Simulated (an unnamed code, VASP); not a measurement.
# NaHF2: VASP beside the unnamed code

Contents of INCAR:

```
SYSTEM = NaHF2
  PREC = Accurate
  ENCUT = 520
  EDIFF = 1E-6
  ISMEAR = 0
  SIGMA = 0.02
  LREAL = .False.
  LASPH = .True.
  NELM = 100
  ALGO = Fast
  ISIF = 2
  LWAVE = .False.
  LCHARG = .True.
  GGA = PS
  LELF = .True.
  LVHAR = .True.
  NBANDS = 19
```

File KPOINTS:

```
Automatic mesh
0
Gamma
  9 9 9
  0 0 0
```

Contents of POSCAR:

```
NaHF2
1.0
    1.7850517980      0.9894665407      4.7092724454
   -1.7850517980      0.9894665407      4.7092724454
    0.0000000000     -2.0613194250      4.7269954746
Na H F
1 1 2
Direct
   -0.0037602810      0.0037602810      0.0000000000
    0.5061291523      0.4938708477      0.5000000000
    0.4144985879      0.4168674592      0.4057127814
    0.5831325408      0.5855014121      0.5942872186
```

Input for the unnamed code:

```yaml
crystal:
  lattice:
    - [1.785051798, 0.9894665407, 4.7092724454]
    - [-1.785051798, 0.9894665407, 4.7092724454]
    - [0.0, -2.061319425, 4.7269954746]
  atoms:
    - { symbol: Na, position: [-0.003760281, 0.003760281, 0.0] }
    - { symbol: H, position: [0.5061291523, 0.4938708477, 0.5] }
    - { symbol: F, position: [0.4144985879, 0.4168674592, 0.4057127814] }
    - { symbol: F, position: [0.5831325408, 0.5855014121, 0.5942872186] }
basis:
  ecutwfc: 420
kpoints:
  mp_grid: { grid: [9, 9, 9] }
hamiltonian:
  xc: pbesol
scf:
  occupations: { method: gaussian, width: 0.02 }
output:
  forces: true
  stress: true
  eigenvalues: true
```

Alike in both runs: task single point; functional PBEsol; k mesh 9 × 9 × 9; occupations gaussian, width 0.02 eV; no spin polarisation.

|  | VASP | unnamed code |
| --- | --- | --- |
| version | VASP 6.6.1 | unnamed code |
| potentials or method | VASP PAW PBE potentials, release 64 (Na_pv, H, F) | scalar-relativistic, plane waves, PAW |
| plane-wave cutoff (eV) | 520 | 420 |
| valence electrons in the cell | 22 | 24 |

|  | VASP | unnamed code | unnamed code less VASP |
| --- | --- | --- | --- |
| gap on the k mesh at the Fermi level (eV) | 6.50 | 6.52 | +0.026 |
| least direct gap on the mesh (eV) | 6.75 | 6.77 | +0.024 |
| pressure (GPa) | -5.6 | -5.5 | +0.10 |
| largest component of the traceless stress (GPa) | 9.18 | 9.45 | +0.273 |
| rms of the force components (eV/Å) | 0.763 | 0.779 | +0.0153 |

Atom by atom the forces differ by 0.015 eV/Å (rms over components). The functional is the same, so the differences come from potentials, cutoffs and numerics. The two sets of potentials don't hold the same shells in valence.

Caveats: the PAW data sets were made with another functional, which shifts forces and pressure a little (VASP); an odd mesh through Γ misses points on the zone boundary, where band edges often lie.

Time and hardware:

- unnamed code: 15 s of wall time on 1 thread (processor not recorded), started by `dft run input.yaml --threads 1 --pin off --max-ram 1331MiB --backend cpu --events-out ev --progress --plain --runs-dir out`.

Each time is that of a single run on a host shared with other jobs, which can slow it. A time includes anything else that the run computed. The unnamed code was a development build. These times show the scale of the cost.
